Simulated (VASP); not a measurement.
Wanted: the native input for a VASP 6.6.1 run.

```
Task                   : electric field gradients
Functional             : PBEsol
Potentials or basis    : VASP PAW PBE potentials, release 64 (Ba_sv, O)
Cutoff                 : 520 eV
k mesh                 : 10 × 10 × 10
Occupations            : gaussian, width 0.01 eV
Spin                   : no spin polarisation
Dipole correction      : no
Further INCAR settings : ALGO = Normal; EDIFF = 1e-08; NBANDS = 18
```

The structure of BaO2 lies in POSCAR:

```
BaO2
1.0
   -1.8867686595      1.8867686595      3.3771475499
    1.8867686595     -1.8867686595      3.3771475499
    1.8867686595      1.8867686595     -3.3771475499
Ba O
1 2
Direct
    0.0000000000      0.0000000000      0.0000000000
    0.3912390599      0.3912390599      0.0000000000
    0.6087609401      0.6087609401      0.0000000000
```

One way to write it, as run:

INCAR

```
SYSTEM = BaO2
PREC = Accurate
ENCUT = 520
EDIFF = 1E-8
ISMEAR = 0
SIGMA = 0.01
LREAL = .FALSE.
LASPH = .TRUE.
NELM = 100
ALGO = Normal
ISIF = 2
LWAVE = .FALSE.
LCHARG = .FALSE.
GGA = PS
LEFG = .TRUE.
NBANDS = 18
```

KPOINTS

```
Automatic mesh
0
G
  10 10 10
  0 0 0
```

Potentials or basis: VASP PAW PBE potentials, release 64 (Ba_sv, O).

Command:

```console
$ cat potpaw_PBE.64/Ba_sv/POTCAR potpaw_PBE.64/O/POTCAR > POTCAR
$ mpirun -np 1 vasp_std > vasp.out
```

It gave:

```yaml
Pressure: 2.5 GPa
Largest_force: 0.255 eV/Å
Band_gap_on_the_k_mesh: 1.95 eV, direct
```

Caveat: the PAW data sets were made with another functional, which shifts forces and pressure a little; spin-orbit coupling is left out, which moves the levels of the heavy elements.

Run time: 43 s on 1 thread of AMD EPYC 9R45 96-Core Processor (Zen 5), on a shared host, peak memory 0.2 GiB.
